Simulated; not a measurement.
Ca2AsI (R-3m), a sublattice moved along a line

Computed with DFT r2SCAN, scalar-relativistic, plane waves, PAW. The runs took a 500 eV cutoff, a Γ-centred 6×6×6 mesh and Gaussian smearing (0.05 eV). Spin–orbit coupling is left out, which matters for the heavy elements here. No spin polarisation. Energies are free energies at this smearing, counted from the undisturbed cell; pressure is positive in compression.

Reference structure (as given, not relaxed at this level; it stands at -0.2 GPa, and it needn't be the usual structure):

```
Ca As I
1.0
     2.19850    1.26930    7.43000
    -2.19850    1.26930    7.43000
     0.00000   -2.53861    7.43000
Ca As I
2 1 1
Direct
  0.23130 0.23130 0.23130
  0.76870 0.76870 0.76870
  0.50000 0.50000 0.50000
  0.00000 0.00000 0.00000
```

Every Ca atom is moved by x along the Cartesian unit vector (-0.753, -0.435, -0.494); the cell and all other atoms stay fixed.

```
  x (Å)  ΔE (meV/cell)
-0.1000           27.8
-0.0500            6.9
 0.0000            0.0
 0.0250            1.7
 0.0625           10.8
 0.0750           15.5
 0.0875           21.2
```

(1) Predict the gap on the mesh (eV) at each point.

Answers

(1)
```csv
x (Å),gap on the mesh (eV)
-0.1000,1.89
-0.0500,1.89
0.0000,1.88
0.0250,1.88
0.0625,1.89
0.0750,1.89
0.0875,1.89
```

Cost: 7 of the runs behind this (r2SCAN single point; inputs of 4 atoms) took 16 to 82 s of wall time each (median 55 s), on one thread of Arm Neoverse V1 or Arm Neoverse V2. Launch command: `dft run input.yaml --threads 1 --pin off --max-ram 2560MiB --backend cpu --events-out ev --progress --plain --runs-dir out`. The hosts were shared, so the times are rough. The program was a development build.
